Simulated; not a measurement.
# EuIrGe₃

The computed numbers are results of PBE+U (U_eff = 6 eV on Eu 4f), scalar-relativistic (collinear spin) in a plane-wave PAW code at 420 eV, 8×8×8 k-mesh, Gaussian smearing of 0.05 eV. The datasets are the program's generated set soft_2.

```
Eu Ge Ir
1.0
    -2.24289    2.24289    5.08086
     2.24289   -2.24289    5.08086
     2.24289    2.24289   -5.08086
Eu Ge Ir
1 3 1
Direct
  0.99967 0.99967 0.00000
  0.24444 0.74444 0.50000
  0.74444 0.24444 0.50000
  0.58550 0.58550 0.00000
  0.34854 0.34854 0.00000
```

The chain of runs began from a structure of the Materials Project database, expanded in volume; all values here are this work's own. Such entries can be computed or ordered models and not known phases.

Magnetic state: ferromagnetic, site spin moments Eu 6.91 μB.

Which orbitals carry the states at the Fermi level, and how many states are there?

Within 0.1 eV of it: Ge 4p 47 %, Ir 5d 25 %, Eu 5d 15 % (shares among the projected shells). The density of states at the Fermi level is about 1.6 states/eV per cell, averaged over 0.3 eV.

Density of states (tetrahedra, averaged over 0.4 eV; states/eV per cell of 5 atoms; energy in eV from the Fermi level):

| E (eV) | DOS |
| --- | --- |
| -7.65 | 1.7 |
| -7.25 | 2.3 |
| -6.85 | 0.8 |
| -6.45 | 0.0 |
| -6.05 | 0.0 |
| -5.65 | 0.2 |
| -5.25 | 0.6 |
| -4.85 | 1.1 |
| -4.45 | 3.4 |
| -4.05 | 4.9 |
| -3.65 | 4.3 |
| -3.25 | 3.6 |
| -2.85 | 2.5 |
| -2.45 | 5.4 |
| -2.05 | 6.6 |
| -1.65 | 16.8 |
| -1.25 | 3.3 |
| -0.85 | 3.2 |
| -0.45 | 2.8 |
| -0.05 | 1.7 |
| 0.35 | 1.6 |
| 0.75 | 1.5 |
| 1.15 | 1.7 |
| 1.55 | 1.0 |
| 1.95 | 2.2 |
| 2.35 | 3.4 |
| 2.75 | 2.6 |
| 3.15 | 4.0 |
| 3.55 | 4.1 |
| 3.95 | 3.6 |
| 4.35 | 3.4 |
| 4.75 | 3.3 |
| 5.15 | 3.9 |
| 5.55 | 3.5 |
| 5.95 | 3.3 |

These numbers lack spin–orbit coupling. The run wasn't fully tested for a lower electronic state. Site moments are of spin, integrated over atomic spheres. No antiparallel order was tried.

Run time: the run behind this (5 atoms in its input, 2 SCF iterations) took 36 s on 4 threads of AMD EPYC 9R45 (Zen 5), with a peak memory of 1.9 GiB. The command was `dft run input.yaml --threads 4 --pin off --max-ram 7168MiB --backend cpu --events-out ev --progress --plain --runs-dir out`. The host was shared, so the time is rough. The program was a development build.
